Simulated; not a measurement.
# EuCd2Sb2: what the numbers say

**What was measured.** From “Magnetic and electronic structure of the layered rare-earth pnictide EuCd2Sb2”, 2018, arxiv:1806.00559, for a bulk crystal of EuCd2Sb2 at 300 K: lattice constant a 4.703 ± 0.0009 Å; lattice constant c 7.7267 ± 0.0018 Å.

The results are compared with them further down.

Method: PBE, scalar-relativistic; collinear spin; PAW, 420 eV, 8×8×4 k-mesh, Gaussian smearing of 0.05 eV; PAW files: the program's generated set soft_2.

The chain of runs began from a structure of the Materials Project database, expanded in volume; all values here are this work's own. Such entries can be computed or ordered models and not known phases.

The relaxed structure (symmetry read at 0.01 Å). Symmetry: P-3m1, No. 164, trigonal system. The conventional cell has a = 4.785 Å, b = 4.785 Å, c = 7.651 Å, α = 90.00°, β = 90.00°, γ = 120.00°. Cd (site symmetry 3m) is surrounded by 4 Sb at 2.92 to 3.01 Å. Eu (site symmetry -3m) is surrounded by 6 Sb at 3.33 Å. Around Sb (site symmetry 3m) lie 4 Cd at 2.92 to 3.01 Å and 3 Eu at 3.33 Å. (Shells end 15 % past the nearest neighbour.)

Results at this level of theory:

* Volume: 30.34 Å³/atom
* Band gap: zero (metallic)
* Density of states at the Fermi level: about 0.1 states/(eV·atom) (so small a value isn't resolved on this mesh)
* Magnetic state: ferromagnetic
* Site spin moments: Eu 6.86 μB
* Spin moment of the cell: 6.97 μB
* Bader charges: Cd 0.26; Eu 1.29; Sb -0.91 e
* f electrons (orthogonalised atomic orbitals): Eu 6.93
* Formation energy from the elements (0 K, uncorrected): -0.51 eV/atom
* Bulk modulus (Birch–Murnaghan): 39 GPa
* Pressure derivative B0′: 4.7

Formal charges Cd²⁺, Eu²⁺, Sb³⁻ leave Eu²⁺ with an open 4f⁷ shell. The run still finds no gap: within 0.1 eV of the Fermi level the projected states are 59 % Eu 4f, 19 % Sb 5p.

Hund's first rule gives Eu²⁺ with 7 f electrons 7 unpaired spins, a spin moment of 7 μB; the run has 6.86 μB on Eu (atomic spheres) and 6.93 f electrons on orthogonalised orbitals. The moment is close to the ion's, so in this run the shell is localised and nearly fully polarised.

How ionic is it?

Bader charges against formal ones: Cd +0.26 (+2), Eu +1.29 (+2), Sb −0.91 (−3). The cations give up 30 % of the formal charge; Bader charges stay under formal ones because the anions' density reaches into the cations' basins, the more so the higher the formal charge and the softer the anion.

How stiff is it, in energy terms?

B0·V0 = 38.6 GPa × 30.34 Å³ = 7.30 eV/atom sets the scale: near the minimum ΔE ≈ ½ B0 V0 x², with x = V/V0 − 1, and a pressure of 0.4 GPa squeezes the volume by about 1 %. At the ends of the curve: x = −5.5 % predicts 11.0 meV/atom and the run gives 12.2; x = +10.0 % predicts 36.7 meV/atom and the run gives 30.6. Compression costs more and expansion less than the parabola says, since the crystal stiffens as it shrinks; B0′ measures that.

**Against experiment.** Measured lattice constant a of EuCd2Sb2: 4.703 Å (300 K; “Magnetic and electronic structure of the layered rare-earth pnictide EuCd2Sb2”, 2018, arxiv:1806.00559). This calculation gives 4.785 Å (+1.8 %). 2 values of this kind are on record (4.6926 to 4.703 Å); this one was drawn at random, those with a stated uncertainty first. A measured lattice constant c of EuCd2Sb2 is 7.7267 Å (300 K; “Magnetic and electronic structure of the layered rare-earth pnictide EuCd2Sb2”, 2018, arxiv:1806.00559); the calculated 7.651 Å misses it by -1.0 %. 2 values of this kind are on record (7.7072 to 7.7267 Å); this one was drawn at random, those with a stated uncertainty first. The calculation is for a static lattice, without zero-point motion or thermal expansion.

Without a U the 4f levels of Eu lie too near the Fermi level, so their share of the states there, and what hangs on it, is overstated. For elements this heavy, spin–orbit coupling would shift levels and gaps; it isn't included here. The run wasn't fully tested for a lower electronic state. Site moments are of spin, integrated over atomic spheres.

Run times: 8 of the runs behind this (inputs of 5 atoms) took 41 to 64 s of wall time each (median 44 s), on 4 threads of Arm Neoverse V2. Launch command: `dft run input.yaml --threads 4 --pin off --max-ram 7168MiB --backend cpu --events-out ev --progress --plain --runs-dir out`. The hosts were shared with other jobs. The program was a development build.
